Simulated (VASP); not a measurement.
Set up this calculation in VASP 6.6.1, as the native input.

* Task: relaxation of cell and atoms
* Functional: LDA
* Potentials or basis: VASP PAW LDA potentials, release 64 (Pb_d, Hf_pv, O)
* Cutoff: 600 eV
* k mesh: 6 × 6 × 6
* Occupations: gaussian, width 0.02 eV
* Spin: no spin polarisation
* Ladder: gaps
* Further INCAR settings: ALGO = Fast; EDIFF = 1e-06; IBRION = 2; EDIFFG = -0.01; NSW = 40; ISIF = 3

The structure of HfPbO3 lies in POSCAR:

```
HfPbO3
1.0
    4.1554810000      0.0000000000      0.0000000000
    0.0000000000      4.1554810000      0.0000000000
    0.0000000000      0.0000000000      4.1554810000
Pb Hf O
1 1 3
Direct
    0.0000000000      0.0000000000      0.0000000000
    0.5000000000      0.5000000000      0.5000000000
    0.5000000000      0.5000000000      0.0000000000
    0.5000000000      0.0000000000      0.5000000000
    0.0000000000      0.5000000000      0.5000000000
```

The cell comes from a database or a generator and needn't be the stable form of this composition.

These files were run (other wordings do the same):

INCAR

```
PREC = Accurate ; ENCUT = 600
EDIFF = 1E-6 ; ISMEAR = 0
SIGMA = 0.02 ; LREAL = F
LASPH = T ; NELM = 80
ALGO = Fast ; ISIF = 3
LWAVE = F ; LCHARG = F
IBRION = 2 ; NSW = 40
EDIFFG = -0.01 ; KPAR = 2
```

KPOINTS

```
regular mesh
0
Gamma
  6 6 6
```

Potentials or basis: VASP PAW LDA potentials, release 64 (Pb_d, Hf_pv, O).

Run with:

```console
$ cat potpaw_LDA.64/Pb_d/POTCAR potpaw_LDA.64/Hf_pv/POTCAR potpaw_LDA.64/O/POTCAR > POTCAR
$ mpirun -np 2 vasp_std > vasp.out
```

It gave:

* Relaxed volume: 13.52 Å³/atom
* Relaxed cell: a = 4.074 Å, b = 4.074 Å, c = 4.074 Å, α = 90.00°, β = 90.00°, γ = 90.00°
* Space group after relaxing (to 0.05 Å): Pm-3m (No. 221)
* Energy gained by relaxing: 27.5 meV/atom
* Ionic steps: 4
* Pressure after relaxing: 0.0 GPa
* Band gap on the k mesh: 2.38 eV, direct

Caveat: spin-orbit coupling is left out, which as a rule narrows the gap of such compounds by several tenths of an eV.

Run time: 54 s on 2 MPI ranks on Intel(R) Xeon(R) Platinum 8488C (Sapphire Rapids), with other jobs on the host, peak memory 0.21 GiB a rank.
